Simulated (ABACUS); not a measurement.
## BaF2 under changes of volume

One of the cells (17.812 Å³/atom); the others are scaled copies at fixed shape and fractional positions:

```
CELL_PARAMETERS angstrom
4.45539 0.00000 0.00000
-2.22770 3.85848 0.00000
0.00000 0.00000 6.21667
ATOMIC_POSITIONS crystal
Ba 0.66667 0.33333 0.75000
Ba 0.33333 0.66667 0.25000
F 0.33333 0.66667 0.75000
F 0.66667 0.33333 0.25000
F 0.00000 0.00000 0.00000
F 0.00000 0.00000 0.50000
```

The cell comes from a database or a generator and needn't be the stable form of this composition.

```yaml
Program: ABACUS 3.10.1
Functional: PBEsol
Potentials_or_basis: PseudoDojo NC SR 0.4.1 PBEsol standard
Cutoff: 1143 eV
Density_cutoff: 4572 eV
Basis: plane waves
k_mesh: 7 × 7 × 5
Occupations: fermi-dirac, width 0.05 eV
Spin: no spin polarisation
```

| volume (Å³/atom) | energy over the lowest point (meV/atom) | pressure (GPa) | gap on the mesh (eV) |
| --- | --- | --- | --- |
| 16.743 | 0.00 | -0.4 | 6.13 |
| 17.099 | 2.48 | -1.8 | 6.01 |
| 17.456 | 7.83 | -3.0 | 5.89 |
| 17.812 | 15.73 | -4.1 | 5.77 |
| 18.168 | 25.88 | -5.0 | 5.66 |
| 18.524 | 37.99 | -5.9 | 5.55 |
| 18.881 | ? | ? | ? |

Q: What does the run at 18.881 Å³/atom give?

A: Energy over the lowest point 51.85 meV/atom; pressure -6.6 GPa; gap on the mesh 5.44 eV.

Worked out: A Birch-Murnaghan fit of order 3 (a polynomial in V^(-2/3)) to the other rows has its minimum at 16.65 Å³/atom, just outside them, with B0 = V·E''(V) = 71 GPa and B' = 4.8 at fixed shape and positions, which overstates the stiffness. It gives 51.90 meV/atom at 18.881 Å³/atom, against the run's 51.85, and -dE/dV = -6.6 GPa, against -6.6. A straight line through the other rows of the gap, of slope -5.75 eV per unit of ln V (its deformation potential), extrapolates to 5.44 eV, against the run's 5.44.

Energies are extrapolated to zero smearing.

Caveats: this release of the barium file is off; spin-orbit coupling is left out, which moves the levels of the heavy elements; an odd mesh through Γ misses points on the zone boundary, where band edges often lie.

Timing: 7 timed runs behind this (PBEsol equation of state; inputs of 6 atoms) needed 21 to 25 s of wall time each (median 21 s), on 4 MPI ranks of Intel Xeon 6975P-C (Granite Rapids). Launch command: `OMP_NUM_THREADS=1 mpirun -np 4 abacus > log`. The hosts were shared with other jobs.
